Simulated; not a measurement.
## NaScO2: input, output and frames of a trajectory

Theory: DFT PBE, scalar-relativistic, plane waves, PAW. Settings: plane waves to 420 eV, k-mesh 3×3×2 (shifted by 0.0, 0.0, 0.5 steps), Fermi–Dirac smearing 0.069 eV. The mesh is coarse. No spin polarisation.

16 atoms, starting at 1.02 times the perfect crystal's volume (space group R-3m, the cell as given, not relaxed at this level); Langevin thermostat at 800 K (friction 0.005 fs⁻¹), fixed cell; 28 steps of 4 fs. The run is short and not equilibrated. The time step is on the long side.

The calculation finished and met its thresholds.

Command:
```bash
dft run input.yaml --threads 4 --pin off --max-ram 5120MiB --backend cpu --events-out ev --progress --plain --runs-dir out
```

Input:
```yaml
crystal:
  lattice:
    - [3.1869690553, -5.519992326, 0.0]
    - [-3.1869690553, -5.519992326, 0.0]
    - [0.0, -3.679994884, -5.4592471394]
  atoms:
    - { symbol: Na, position: [0.0, 0.0, 0.5] }
    - { symbol: Na, position: [0.5, 0.0, 0.5] }
    - { symbol: Na, position: [0.0, 0.5, 0.5] }
    - { symbol: Na, position: [0.5, 0.5, 0.5] }
    - { symbol: Sc, position: [0.5, 0.5, 0.0] }
    - { symbol: Sc, position: [0.0, 0.5, 0.0] }
    - { symbol: Sc, position: [0.5, 0.0, 0.0] }
    - { symbol: Sc, position: [0.0, 0.0, 0.0] }
    - { symbol: O, position: [0.762, 0.762, 0.214] }
    - { symbol: O, position: [0.262, 0.762, 0.214] }
    - { symbol: O, position: [0.762, 0.262, 0.214] }
    - { symbol: O, position: [0.262, 0.262, 0.214] }
    - { symbol: O, position: [0.238, 0.238, 0.786] }
    - { symbol: O, position: [0.738, 0.238, 0.786] }
    - { symbol: O, position: [0.238, 0.738, 0.786] }
    - { symbol: O, position: [0.738, 0.738, 0.786] }
basis:
  ecutwfc: 420
kpoints:
  mp_grid: { grid: [3, 3, 2], shift: [0.0, 0.0, 0.5] }
hamiltonian:
  xc: pbe
scf:
  occupations: { method: fermi_dirac, width: 0.0689 }
  lower_state_search: "off"
  convergence: { dr2_threshold: 1.0e-07 }
output:
  forces: true
  stress: true
md:
  timestep: 4.0
  n_steps: 28
  ensemble: nvt_langevin
  temperature: 800.0
  initial_velocities: maxwell_boltzmann
  seed: 68073
  friction: 0.005
```

Output (its end):
```
...
SCF 29 converged in 8 iterations: F = -19053.250742 eV  dr2 = 3.74e-8
md step    28: t =   112.00 fs T =   591.2 K  F+E_penalty+E_count = -19053.25074173 eV  E_kin = 1.222700 eV  P_inst = 2.5018 GPa (8 SCF iters)
SCF converged after 8 iterations
Free energy (F): -19053.250742 eV
Harris-Foulkes:  -19053.250742 eV  (|F-HF|=4.50e-8)
Internal energy: -19053.250742 eV  (E = F + TS)
E sigma→0 (E₀):  -19053.250742 eV
Fermi energy:    8.992505 eV
--- Per-component energies (eV) ---
  E_band       = -1340.649789
  E_kinetic    = 2949.622811
  E_local      = -10121.750774  (includes V_loc(G=0)·N_el)
  E_nonlocal   = 1159.404903
  E_hartree    = 3531.245177
  E_xc         = -1179.680670
  E_vxc        = -1491.571507  (∫ρ·V_xc dr)
  E_paw        = -6133.075029  (= ΣΔE_a)
  E_vpaw       = -898.865755  (= ΣTr[D̂ρ^β])
  E_aug_tail   = 0.019594  (compensation charges beyond the density's cutoff)
  E_ewald      = -9259.036755
  E_smearing   = -0.000000  (= −TS)
  E_closure    = -0.000000  (closes the sum)
  Σ components = -19053.250742   (vs F -19053.250742, Δ=0.00e0)
--- Forces (eV/Å), atoms counted from 1 ---
  atom   1  Na     0.24099349     0.37523284     0.22411655
  atom   2  Na     0.55495198    -0.09586632     0.24374256
  atom   3  Na    -0.30360882    -0.42399708    -0.21929415
  atom   4  Na    -0.43731955     0.04359996     0.30411456
  atom   5  Sc     0.17285420    -0.70574177    -0.40353327
  atom   6  Sc     0.68435186     0.47562763     0.71032980
  atom   7  Sc    -1.07212679     1.08932240     1.31479178
  atom   8  Sc     0.13691599    -0.95503662    -0.47321006
  atom   9  O      1.38043924    -0.96375460    -1.89483465
  atom  10  O     -0.47637474    -0.08972679     0.19459065
  atom  11  O      0.26541101     0.79875599    -0.50946891
  atom  12  O     -0.31799372     0.29701811     0.50649226
  atom  13  O     -0.84287781     0.51242844    -0.66145169
  atom  14  O     -0.15197818    -0.16466701     0.52862510
  atom  15  O      0.46144553    -0.37639440    -0.85336360
  atom  16  O     -0.29506967     0.18319420     0.98829445
  max |Σ_I F_I| component: 5.86e-5 eV/Å
--- Stress (GPa, compression-positive) ---
        2.080064      -0.248309      -0.754736
       -0.248309       1.167179       0.061383
       -0.754736       0.061384       2.218269
  P = ⅓ Tr σ = 1.8218 GPa (18.218 kbar)
--- MD trajectory: 28 steps, t = 0.0 → 112.0 fs ---
  final state: T = 591.2 K   F+E_penalty+E_count = -19053.25074173 eV   E_kin = 1.222700 eV
```

Frames along the run (Å, eV/Å; dE is the potential energy from the first frame):

```xyz
16
Lattice="3.187 -5.520 0.000 -3.187 -5.520 0.000 0.000 -3.680 -5.459" Properties=species:S:1:pos:R:3:forces:R:3 pbc="T T T" time_fs=0.00 dE_eV=0.0000 T_K=750
Na    0.000   -1.840   -2.730    0.000    0.000    0.000
Na    1.593   -4.600   -2.730    0.000    0.000    0.000
Na   -1.593   -4.600   -2.730    0.000    0.000    0.000
Na    0.000   -7.360   -2.730    0.000    0.000    0.000
Sc    0.000   -5.520    0.000    0.000    0.000    0.000
Sc   -1.593   -2.760    0.000    0.000    0.000    0.000
Sc    1.593   -2.760    0.000    0.000    0.000    0.000
Sc    0.000    0.000    0.000    0.000    0.000    0.000
O     0.000   -9.200   -1.168    0.000    0.000    0.948
O    -1.593   -6.440   -1.168    0.000    0.000    0.948
O     1.593   -6.440   -1.168    0.000    0.000    0.948
O     0.000   -3.680   -1.168    0.000    0.000    0.948
O     0.000   -5.520   -4.291    0.000    0.000   -0.948
O     1.593   -8.280   -4.291    0.000    0.000   -0.948
O    -1.593   -8.280   -4.291    0.000    0.000   -0.948
O     0.000  -11.040   -4.291    0.000    0.000   -0.948
16
Lattice="3.187 -5.520 0.000 -3.187 -5.520 0.000 0.000 -3.680 -5.459" Properties=species:S:1:pos:R:3:forces:R:3 pbc="T T T" time_fs=8.00 dE_eV=0.0734 T_K=734
Na    0.033   -1.829   -2.757   -0.037   -0.223    0.089
Na    1.671   -4.660   -2.694   -0.247    0.299   -0.097
Na   -1.625   -4.646   -2.751    0.163    0.203    0.069
Na   -0.031   -7.317   -2.724   -0.037   -0.235   -0.013
Sc    0.026   -5.510   -0.008   -0.095    0.184    0.212
Sc   -1.598   -2.743   -0.042   -0.111   -0.405    0.065
Sc    1.561   -2.734    0.070    0.459   -0.643   -0.587
Sc    0.025    0.006   -0.014   -0.299    0.385    0.275
O    -0.114   -9.238   -1.101    0.770    0.390    0.304
O    -1.642   -6.376   -1.138    0.372   -0.518    0.523
O     1.574   -6.470   -1.188    0.058   -0.021    0.633
O     0.047   -3.732   -1.107   -0.327    0.451    0.221
O     0.012   -5.539   -4.376   -0.191    0.154    0.061
O     1.580   -8.372   -4.281    0.039    0.599   -0.527
O    -1.582   -8.212   -4.323   -0.123   -0.466   -0.586
O     0.041  -11.034   -4.310   -0.392   -0.152   -0.641
16
Lattice="3.187 -5.520 0.000 -3.187 -5.520 0.000 0.000 -3.680 -5.459" Properties=species:S:1:pos:R:3:forces:R:3 pbc="T T T" time_fs=16.00 dE_eV=0.6051 T_K=422
Na    0.069   -1.836   -2.779   -0.095   -0.335    0.121
Na    1.751   -4.702   -2.656   -0.496    0.447   -0.207
Na   -1.665   -4.692   -2.761    0.385    0.385    0.015
Na   -0.061   -7.285   -2.712   -0.068   -0.355   -0.047
Sc    0.051   -5.502   -0.006   -0.290   -0.031    0.347
Sc   -1.602   -2.742   -0.087   -0.301   -0.545    0.237
Sc    1.515   -2.714    0.134    1.377   -1.156   -1.154
Sc    0.043    0.020   -0.034   -0.613    0.513    0.816
O    -0.192   -9.261   -1.030    1.217    0.719   -0.450
O    -1.655   -6.316   -1.100    0.569   -1.037   -0.124
O     1.549   -6.510   -1.198    0.249    0.224    0.128
O     0.085   -3.763   -1.047   -0.485    0.935   -0.534
O     0.007   -5.534   -4.440   -0.595    0.325    0.987
O     1.567   -8.435   -4.287    0.149    1.027    0.068
O    -1.576   -8.162   -4.368   -0.169   -0.799   -0.037
O     0.083  -11.027   -4.342   -0.837   -0.318   -0.167
16
Lattice="3.187 -5.520 0.000 -3.187 -5.520 0.000 0.000 -3.680 -5.459" Properties=species:S:1:pos:R:3:forces:R:3 pbc="T T T" time_fs=24.00 dE_eV=1.0690 T_K=264
Na    0.108   -1.858   -2.797   -0.180   -0.324    0.134
Na    1.810   -4.722   -2.638   -0.688    0.463   -0.301
Na   -1.699   -4.710   -2.733    0.569    0.464   -0.254
Na   -0.096   -7.265   -2.705   -0.049   -0.351   -0.094
Sc    0.064   -5.499    0.001   -0.490   -0.332    0.309
Sc   -1.612   -2.748   -0.134   -0.269   -0.293    0.673
Sc    1.479   -2.716    0.170    1.643   -0.928   -1.071
Sc    0.050    0.046   -0.054   -0.658   -0.104    1.372
O    -0.221   -9.259   -0.981    1.238    0.906   -1.056
O    -1.634   -6.290   -1.076    0.355   -1.215   -0.522
O     1.526   -6.542   -1.207    0.409    0.631   -0.340
O     0.108   -3.735   -0.995   -0.539    0.855   -1.126
O    -0.032   -5.511   -4.466   -0.424    0.250    1.236
O     1.545   -8.468   -4.286    0.428    1.380    0.392
O    -1.579   -8.163   -4.417   -0.203   -0.786    0.434
O     0.115  -11.002   -4.366   -1.142   -0.615    0.213
16
Lattice="3.187 -5.520 0.000 -3.187 -5.520 0.000 0.000 -3.680 -5.459" Properties=species:S:1:pos:R:3:forces:R:3 pbc="T T T" time_fs=36.00 dE_eV=0.9964 T_K=354
Na    0.135   -1.875   -2.809   -0.218   -0.254    0.223
Na    1.863   -4.712   -2.646   -0.906    0.422   -0.309
Na   -1.712   -4.703   -2.700    0.682    0.350   -0.491
Na   -0.133   -7.263   -2.681   -0.053   -0.229   -0.184
Sc    0.081   -5.516    0.028   -1.243   -0.354   -0.407
Sc   -1.646   -2.750   -0.189    0.240    0.071    1.219
Sc    1.440   -2.755    0.191    1.234    0.387   -0.614
Sc    0.035    0.081   -0.056    0.076   -1.181    1.140
O    -0.169   -9.186   -0.974    0.550    0.130   -1.295
O    -1.597   -6.324   -1.092   -0.347   -0.567   -0.237
O     1.506   -6.554   -1.236    0.424    1.102   -0.194
O     0.113   -3.627   -1.006   -0.752   -0.439   -0.999
O    -0.111   -5.467   -4.441    0.233   -0.139    0.764
O     1.529   -8.426   -4.276    0.424    1.222    0.192
O    -1.623   -8.231   -4.462    0.230   -0.229    0.632
O     0.052  -11.013   -4.394   -0.573   -0.292    0.559
16
Lattice="3.187 -5.520 0.000 -3.187 -5.520 0.000 0.000 -3.680 -5.459" Properties=species:S:1:pos:R:3:forces:R:3 pbc="T T T" time_fs=44.00 dE_eV=0.8554 T_K=484
Na    0.136   -1.864   -2.798   -0.255   -0.224    0.219
Na    1.875   -4.695   -2.656   -1.028    0.390   -0.239
Na   -1.706   -4.679   -2.704    0.699    0.258   -0.376
Na   -0.163   -7.275   -2.667    0.073   -0.134   -0.260
Sc    0.078   -5.532    0.046   -1.357   -0.324   -0.663
Sc   -1.667   -2.750   -0.210    0.693    0.450    1.245
Sc    1.429   -2.772    0.189    0.861    0.947   -0.593
Sc    0.029    0.082   -0.031    0.278   -1.209    0.634
O    -0.102   -9.120   -1.028   -0.153   -0.854   -0.855
O    -1.569   -6.365   -1.116   -0.714    0.027    0.227
O     1.491   -6.531   -1.270    0.434    1.031    0.532
O     0.081   -3.561   -1.070   -0.596   -0.909   -0.243
O    -0.148   -5.429   -4.389    0.458   -0.420    0.070
O     1.550   -8.331   -4.252   -0.054    0.476   -0.466
O    -1.642   -8.304   -4.441    0.504    0.315    0.352
O    -0.028  -11.041   -4.387    0.158    0.181    0.415
16
Lattice="3.187 -5.520 0.000 -3.187 -5.520 0.000 0.000 -3.680 -5.459" Properties=species:S:1:pos:R:3:forces:R:3 pbc="T T T" time_fs=52.00 dE_eV=0.9004 T_K=427
Na    0.143   -1.836   -2.785   -0.399   -0.244    0.179
Na    1.871   -4.670   -2.662   -1.096    0.369   -0.134
Na   -1.683   -4.666   -2.708    0.613    0.331   -0.195
Na   -0.210   -7.280   -2.667    0.398   -0.090   -0.315
Sc    0.060   -5.557    0.062   -1.154    0.002   -0.786
Sc   -1.680   -2.741   -0.212    0.898    0.573    0.771
Sc    1.428   -2.776    0.175    0.455    0.983   -0.878
Sc    0.038    0.061   -0.002    0.078   -0.829    0.206
O    -0.030   -9.079   -1.126   -0.588   -1.238   -0.036
O    -1.568   -6.403   -1.133   -0.778    0.381    0.617
O     1.486   -6.458   -1.280    0.357    0.481    1.200
O     0.015   -3.537   -1.144   -0.199   -0.804    0.630
O    -0.164   -5.393   -4.351    0.436   -0.638   -0.425
O     1.569   -8.224   -4.241   -0.332   -0.400   -0.861
O    -1.635   -8.367   -4.396    0.452    0.765   -0.004
O    -0.108  -11.057   -4.360    0.858    0.357    0.033
16
Lattice="3.187 -5.520 0.000 -3.187 -5.520 0.000 0.000 -3.680 -5.459" Properties=species:S:1:pos:R:3:forces:R:3 pbc="T T T" time_fs=60.00 dE_eV=0.9593 T_K=440
Na    0.147   -1.819   -2.784   -0.544   -0.210    0.166
Na    1.841   -4.648   -2.673   -0.979    0.286   -0.024
Na   -1.645   -4.638   -2.712    0.374    0.335   -0.044
Na   -0.260   -7.269   -2.666    0.735   -0.140   -0.392
Sc    0.029   -5.571    0.069   -0.740    0.294   -0.702
Sc   -1.669   -2.730   -0.200    0.397    0.368    0.221
Sc    1.437   -2.774    0.151    0.292    0.837   -0.991
Sc    0.048    0.031    0.031   -0.186   -0.287   -0.167
O     0.024   -9.086   -1.232   -0.464   -0.943    0.970
O    -1.595   -6.445   -1.141   -0.689    0.669    0.952
O     1.484   -6.376   -1.248    0.360   -0.114    1.368
O    -0.048   -3.545   -1.169    0.120   -0.594    0.869
O    -0.179   -5.396   -4.322    0.475   -0.560   -0.702
O     1.571   -8.145   -4.252   -0.235   -1.092   -0.805
O    -1.600   -8.393   -4.340   -0.050    0.816   -0.447
O    -0.148  -11.061   -4.343    1.135    0.335   -0.273
16
Lattice="3.187 -5.520 0.000 -3.187 -5.520 0.000 0.000 -3.680 -5.459" Properties=species:S:1:pos:R:3:forces:R:3 pbc="T T T" time_fs=68.00 dE_eV=0.8305 T_K=504
Na    0.135   -1.819   -2.801   -0.576   -0.055    0.246
Na    1.780   -4.617   -2.698   -0.675    0.046    0.131
Na   -1.597   -4.583   -2.715    0.073    0.186   -0.024
Na   -0.268   -7.262   -2.667    0.783   -0.138   -0.334
Sc   -0.007   -5.575    0.064   -0.222    0.628   -0.352
Sc   -1.660   -2.709   -0.174   -0.078    0.100   -0.017
Sc    1.453   -2.775    0.106    0.206    0.456   -0.631
Sc    0.062    0.013    0.068   -0.634    0.174   -0.580
O     0.060   -9.146   -1.314   -0.373   -0.130    1.813
O    -1.659   -6.453   -1.115   -0.096    0.461    0.676
O     1.501   -6.310   -1.158    0.274   -0.605    0.794
O    -0.098   -3.573   -1.139    0.507   -0.366    0.537
O    -0.178   -5.409   -4.317    0.575   -0.551   -0.553
O     1.560   -8.122   -4.261    0.013   -1.016   -0.686
O    -1.550   -8.382   -4.304   -0.710    0.787   -0.498
O    -0.146  -11.048   -4.336    0.932    0.023   -0.521
16
Lattice="3.187 -5.520 0.000 -3.187 -5.520 0.000 0.000 -3.680 -5.459" Properties=species:S:1:pos:R:3:forces:R:3 pbc="T T T" time_fs=76.00 dE_eV=0.7573 T_K=542
Na    0.105   -1.831   -2.819   -0.497    0.172    0.316
Na    1.707   -4.589   -2.726   -0.257   -0.169    0.281
Na   -1.549   -4.524   -2.725   -0.225   -0.013   -0.046
Na   -0.238   -7.260   -2.681    0.645   -0.141   -0.273
Sc   -0.038   -5.572    0.051    0.116    0.953    0.030
Sc   -1.665   -2.687   -0.145   -0.173   -0.171    0.079
Sc    1.470   -2.771    0.043    0.144   -0.029   -0.183
Sc    0.070    0.001    0.104   -1.059    0.736   -0.942
O     0.073   -9.209   -1.332   -0.526    0.619    1.930
O    -1.720   -6.431   -1.079    0.709   -0.017    0.035
O     1.539   -6.275   -1.040   -0.015   -0.863   -0.222
O    -0.140   -3.597   -1.104    0.915   -0.232   -0.018
O    -0.148   -5.428   -4.356    0.564   -0.607    0.168
O     1.536   -8.126   -4.293    0.251   -0.651   -0.343
O    -1.520   -8.345   -4.295   -1.087    0.655   -0.202
O    -0.116  -11.034   -4.336    0.494   -0.242   -0.609
16
Lattice="3.187 -5.520 0.000 -3.187 -5.520 0.000 0.000 -3.680 -5.459" Properties=species:S:1:pos:R:3:forces:R:3 pbc="T T T" time_fs=88.00 dE_eV=0.7024 T_K=554
Na    0.016   -1.853   -2.836   -0.249    0.502    0.344
Na    1.592   -4.561   -2.751    0.272   -0.305    0.362
Na   -1.519   -4.465   -2.728   -0.559   -0.252   -0.037
Na   -0.156   -7.236   -2.722    0.330   -0.145   -0.245
Sc   -0.086   -5.542    0.047    0.652    1.018    0.342
Sc   -1.687   -2.674   -0.102    0.209   -0.284    0.633
Sc    1.495   -2.754   -0.064    0.089   -0.474    0.471
Sc    0.051    0.006    0.132   -1.309    0.920   -0.832
O     0.045   -9.251   -1.209   -0.618    1.007    0.679
O    -1.752   -6.373   -1.044    1.256   -0.420   -0.631
O     1.581   -6.283   -0.894   -0.564   -0.716   -1.600
O    -0.141   -3.628   -1.059    0.824   -0.135   -0.906
O    -0.086   -5.485   -4.393    0.524   -0.111    0.866
O     1.504   -8.113   -4.379    0.388   -0.509    0.646
O    -1.558   -8.255   -4.269   -0.741   -0.038   -0.009
O    -0.026  -11.027   -4.370   -0.503   -0.059   -0.083
16
Lattice="3.187 -5.520 0.000 -3.187 -5.520 0.000 0.000 -3.680 -5.459" Properties=species:S:1:pos:R:3:forces:R:3 pbc="T T T" time_fs=96.00 dE_eV=0.6053 T_K=608
Na   -0.055   -1.858   -2.827   -0.053    0.578    0.306
Na    1.518   -4.562   -2.760    0.404   -0.238    0.333
Na   -1.532   -4.452   -2.712   -0.592   -0.366   -0.059
Na   -0.081   -7.220   -2.752    0.061   -0.145   -0.156
Sc   -0.106   -5.512    0.051    0.755    0.830    0.344
Sc   -1.699   -2.667   -0.065    0.682   -0.622    0.746
Sc    1.506   -2.735   -0.120    0.017   -0.490    0.786
Sc    0.012    0.028    0.132   -0.924    0.541   -0.589
O    -0.001   -9.239   -1.092   -0.417    0.772   -0.412
O    -1.723   -6.334   -1.043    0.807   -0.450   -0.608
O     1.583   -6.339   -0.863   -0.517   -0.072   -2.009
O    -0.122   -3.654   -1.079    0.537    0.075   -0.819
O    -0.035   -5.503   -4.375    0.285    0.190    0.658
O     1.492   -8.122   -4.403    0.310   -0.441    0.873
O    -1.612   -8.209   -4.238   -0.251   -0.436   -0.143
O     0.009  -11.034   -4.429   -1.104    0.272    0.749
16
Lattice="3.187 -5.520 0.000 -3.187 -5.520 0.000 0.000 -3.680 -5.459" Properties=species:S:1:pos:R:3:forces:R:3 pbc="T T T" time_fs=104.00 dE_eV=0.4913 T_K=671
Na   -0.113   -1.831   -2.808    0.111    0.525    0.305
Na    1.449   -4.567   -2.775    0.473   -0.167    0.329
Na   -1.556   -4.466   -2.684   -0.498   -0.433   -0.139
Na    0.004   -7.232   -2.781   -0.197   -0.071    0.065
Sc   -0.113   -5.471    0.062    0.691    0.148   -0.013
Sc   -1.708   -2.684   -0.024    0.939   -0.303    0.742
Sc    1.519   -2.717   -0.160   -0.350    0.092    1.028
Sc   -0.035    0.057    0.129   -0.486   -0.318   -0.571
O    -0.067   -9.186   -0.994    0.302   -0.014   -1.312
O    -1.667   -6.321   -1.080    0.064   -0.203   -0.209
O     1.567   -6.418   -0.913   -0.104    0.599   -1.647
O    -0.088   -3.671   -1.122    0.128    0.214   -0.328
O     0.018   -5.520   -4.339   -0.178    0.436    0.091
O     1.508   -8.168   -4.407    0.073   -0.274    0.836
O    -1.668   -8.193   -4.209    0.160   -0.522   -0.460
O     0.007  -11.004   -4.464   -1.129    0.291    1.282
16
Lattice="3.187 -5.520 0.000 -3.187 -5.520 0.000 0.000 -3.680 -5.459" Properties=species:S:1:pos:R:3:forces:R:3 pbc="T T T" time_fs=112.00 dE_eV=0.6240 T_K=591
Na   -0.149   -1.790   -2.777    0.241    0.375    0.224
Na    1.400   -4.579   -2.778    0.555   -0.096    0.244
Na   -1.601   -4.492   -2.658   -0.304   -0.424   -0.219
Na    0.082   -7.259   -2.808   -0.437    0.044    0.304
Sc   -0.097   -5.426    0.066    0.173   -0.706   -0.404
Sc   -1.708   -2.707    0.015    0.684    0.476    0.710
Sc    1.536   -2.699   -0.189   -1.072    1.089    1.315
Sc   -0.085    0.077    0.121    0.137   -0.955   -0.473
O    -0.121   -9.134   -0.930    1.380   -0.964   -1.895
O    -1.607   -6.311   -1.126   -0.476   -0.090    0.195
O     1.543   -6.481   -1.020    0.265    0.799   -0.509
O    -0.042   -3.678   -1.193   -0.318    0.297    0.506
O     0.066   -5.535   -4.300   -0.843    0.512   -0.661
O     1.524   -8.217   -4.384   -0.152   -0.165    0.529
O    -1.712   -8.190   -4.194    0.461   -0.376   -0.853
O    -0.041  -10.971   -4.448   -0.295    0.183    0.988
```

Wall times with 16 atoms in the input: PBE single point, 3 s; PBE dynamics run, 95 s. They ran on 4 threads (processor not recorded). Each time covers all that its run computed. The program was a development build.
